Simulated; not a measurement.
Runs of the program on LaTe. The structure is cubic, space group Pm-3m (No. 221). The conventional cell has a = 3.936 Å, b = 3.936 Å, c = 3.936 Å, α = 90.00°, β = 90.00°, γ = 90.00°. La (site symmetry m-3m) has 8 Te at 3.41 Å as nearest neighbours. Te (site symmetry m-3m) has 8 La at 3.41 Å as nearest neighbours. The cell comes from a database or a generator and needn't be the stable form of this composition.

| level | gap on the mesh (eV) | pressure (GPa) | relaxed volume (Å³/atom) |
| --- | --- | --- | --- |
| r2SCAN+D3(BJ) | none | 0.0 | 30.13 |
| r2SCAN | none | 0.0 | (b) |
| r2SCAN+D3(BJ)-ATM | none | 0.0 | 30.27 |
| r2SCAN+rVV10 | none | 0.0 | (a) |
| r2SCAN+D4 | none | 0.0 | 30.40 |

Alike in all rows: task relaxation of cell and atoms; potentials or basis built-in PAW; no spin polarisation; cell relaxed; k mesh 7 × 7 × 7; cutoff (eV) 500; smearing fermi-dirac 0.05 eV.

Fill in the values left out.

(a) 30.25; (b) 30.77.

Caveats: the magnetic or orbital state may not be the lowest; the plane-wave basis is chosen anew once the cell has moved, so the energies of steps on either side of that aren't comparable; the PAW data sets come from PBE, with cores solved anew for the run's functional, which leaves a small shift of forces and pressure; pairwise dispersion overbinds metals, which lowers pressure and volume (some runs); the dispersion damping was fitted for another functional or another form of the correction (some runs).

A k mesh can miss the band edges, and the runs leave out spin-orbit coupling on La, Te.

A gap of «none» marks a metal or a gap under the smearing width.

Run times: 5 timed runs behind this (inputs of 2 atoms) needed 9.3 to 17 s of wall time each (median 9.8 s), on 2 threads of Arm Neoverse V1. Among them: r2SCAN+D4 cell relaxation, 9.3 s; r2SCAN+D3(BJ) cell relaxation, 9.4 s; r2SCAN cell relaxation, 9.8 s. Launch command: `dft run input.yaml --threads 2 --pin off --max-ram 5632MiB --backend cpu --events-out ev --progress --plain --runs-dir out`. Each time covers all that its run computed. The hosts were shared, and the program was a development build.
